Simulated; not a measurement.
Runs of the program on MnCl2 (Scacchite). Symmetry: R-3m, No. 166, trigonal system. Conventional cell: a = 3.686 Å, b = 3.686 Å, c = 17.470 Å, α = 90.00°, β = 90.00°, γ = 120.00°. Mn (site symmetry -3m) is surrounded by 6 Cl at 2.58 Å. Cl (site symmetry 3m) has 3 Mn at 2.58 Å as nearest neighbours.

```tsv
screening (1/Å)	gap on the mesh (eV)	pressure (GPa)	moment (μB)	largest force (eV/Å)
0.1	(a)	-0.8	5.00	0.58
0.15	4.82	-0.8	5.00	0.57
0.2	4.65	-0.8	5.00	0.57
0.3	4.34	(b)	5.00	0.57
```

Alike in all rows: task single point; level HSE06 form with a typed share of exact exchange; potentials or basis built-in PAW; spin collinear, ferromagnetic start; cell as given; k mesh 5 × 5 × 5; cutoff (eV) 420; smearing fermi-dirac 0.05 eV.

Problem. Estimate the missing entries.

Solution. (a) 5.00; (b) -0.7.

Caveats: the magnetic or orbital state may not be the lowest; odd divisions of the mesh miss points on the zone boundary, where band edges often lie, so the gap on the mesh can be too wide; the cell's inner coordinates are idealised or old, which leaves forces on the atoms; a cell with one magnetic atom can't hold antiferromagnetic order, which such compounds often take; the PAW data sets come from PBE, with cores solved anew for the run's functional, which leaves a small shift of forces and pressure; the thresholds are loose for stress.

A k mesh can miss the band edges.

Timing: 4 timed runs behind this (inputs of 3 atoms) needed 1.8 to 1.9 min of wall time each, on 2 threads of Intel Xeon 6975P-C (Granite Rapids). Launch command: `dft run input.yaml --threads 2 --pin off --max-ram 5632MiB --backend cpu --events-out ev --progress --plain --runs-dir out`. The hosts were shared, and the program was a development build.
